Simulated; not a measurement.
Ga2O3:

```xyz
10
Lattice="2.3179 1.2581 4.4743 -2.5510 1.4287 4.5492 0.0312 -3.0044 4.6137" Properties=species:S:1:pos:R:3 pbc="T T T"
Ga   -0.0777   -0.1081    4.8541
Ga   -0.0329   -0.0594    1.9775
Ga   -0.1181   -0.2075    8.7913
Ga   -0.1558   -0.2684   11.6644
O    -1.1324    1.2958    7.9375
O    -0.8006   -1.7461    8.0079
O     1.5577   -0.0994    7.9207
O     0.9209   -1.6026    5.6984
O     0.6070    1.4082    5.6278
O    -1.7774   -0.2001    5.7061
```

* Program: an electronic-structure code
* Task: relaxation of cell and atoms
* Functional: r2SCAN
* Potentials or basis: built-in PAW
* Cutoff: 500 eV (not typed: the program's choice for these potentials)
* k mesh: 7 × 7 × 6
* Occupations: fermi-dirac, width 0.05 eV
* Spin: no spin polarisation

At the start: volume 9.60 Å³/atom.

Where does the relaxation end?

It ends after 5 steps and the volume is 9.64 Å³/atom (+0.4 %); space group R-3c (No. 167, to 0.05 Å).

Step by step:
```tsv
step	energy change (eV)	largest force (eV/Å)	volume (Å³)
1	0.0000	0.9832	96.04
2	-0.3383	0.6853	96.44
3	-0.4338	0.0125	96.39
4	-0.4343	0.0022	96.41
5	-0.4350	0.0022	96.41
```

Final structure:
```cif
data_structure
_symmetry_space_group_name_H-M 'P 1'
_symmetry_Int_Tables_number 1
_cell_length_a 5.3246
_cell_length_b 5.3254
_cell_length_c 5.3255
_cell_angle_alpha 55.811
_cell_angle_beta 55.811
_cell_angle_gamma 55.815
_cell_volume 96.41
loop_
_atom_site_label
_atom_site_type_symbol
_atom_site_fract_x
_atom_site_fract_y
_atom_site_fract_z
_atom_site_occupancy
Ga1 Ga 0.35537 0.35538 0.35541 1
Ga2 Ga 0.14460 0.14458 0.14456 1
Ga3 Ga 0.64460 0.64462 0.64459 1
Ga4 Ga 0.85539 0.85541 0.85541 1
O1 O 0.55361 0.94639 0.25000 1
O2 O 0.24999 0.55361 0.94640 1
O3 O 0.94639 0.25001 0.55363 1
O4 O 0.44642 0.05362 0.74997 1
O5 O 0.74998 0.44640 0.05362 1
O6 O 0.05364 0.74997 0.44639 1
```

Caveat: the plane-wave basis is chosen anew once the cell has moved, so the energies of steps on either side of that aren't comparable; the PAW data sets come from PBE, with cores solved anew for the run's functional, which leaves a small shift of forces and pressure.

The r2SCAN cell relaxation behind this (10 atoms in its input) took 3.5 min of wall time on 4 threads of Arm Neoverse V2, with a peak memory of 1.2 GiB. Command: `dft run input.yaml --threads 4 --pin off --max-ram 11264MiB --backend cpu --events-out ev --progress --plain --runs-dir out`. The host was shared with other jobs. The program was a development build.
